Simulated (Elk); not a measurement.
## YMg: near-edge spectrum at the Mg K edge

```
Y Mg
1.0
     3.80858    0.00000    0.00000
     0.00000    3.80858    0.00000
     0.00000    0.00000    3.80858
Y Mg
1 1
Cartesian
  0.0000 0.0000 0.0000
  1.9043 1.9043 1.9043
```

Atoms are numbered in the order listed.

The cell is the one relaxed in the Materials Project (mp-615), not relaxed further here; entries there can be hypothetical.

Spin polarisation is left out, and whether a magnetic state lies lower isn't shown here.

Theory: DFT, PBE, all-electron APW+lo, Dirac cores, scalar-relativistic bands (Elk 11.2.3 with local patches).

Settings: a Γ-centred 9×9×9 k mesh, Fermi–Dirac smearing of 0.272 eV, R·Kmax = 8 on the mean sphere radius, lmax = 10, no spin polarisation; Elk's stock basis has no local orbital for empty d or f shells, so empty levels can lie too high; no run of a second program bears this one out, and levels, gaps and moments can depend on Elk's basis and start.

The Mg 1s shell is put among the bands by a local orbital, and Im ε is summed over dipole transitions between independent particles: no core hole and no many-body shifts, Lorentzian width 0.27 eV, then smoothed by a Gaussian of σ = 0.45 eV. The mean is that of the xx, yy and zz components. Energies count from the threshold (the core level to the lowest empty state), 1255 eV on the Kohn–Sham scale; measured edges lie higher. Heights depend on the basis, and the smearing of the occupations adds weight just under the threshold. Peak positions grow less certain, by 1 to 2 eV, past some 12 eV over an onset, and fine ripples come from the finite k mesh.

Where do the distinct peaks (prominence of 5 units or more within the range shown) of the orientation-averaged spectrum lie (height, with the largest as 100)?

1.7 eV (40), 8.1 eV (92), 10.1 eV (95), 11.9 eV (100).

Tabulate the spectrum, scaled to 100 at the maximum of the mean.


```
E − threshold (eV)  mean
              -1.5     5
              -0.8    11
              -0.2    21
               0.4    26
               1.1    33
               1.7    40
               2.4    32
               3.0    21
               3.6    21
               4.3    35
               4.9    46
               5.5    50
               6.2    55
               6.8    63
               7.4    81
               8.1    92
               8.7    85
               9.3    88
              10.0    95
              10.6    92
              11.2    92
              11.9   100
              12.5    90
              13.1    75
              13.8    66
              14.4    54
              15.1    43
              15.7    40
              16.3    40
              17.0    41
              17.6    50
```

The Elk run behind this (2 atoms in its input) needed 39 s of wall time on one thread (processor not recorded).
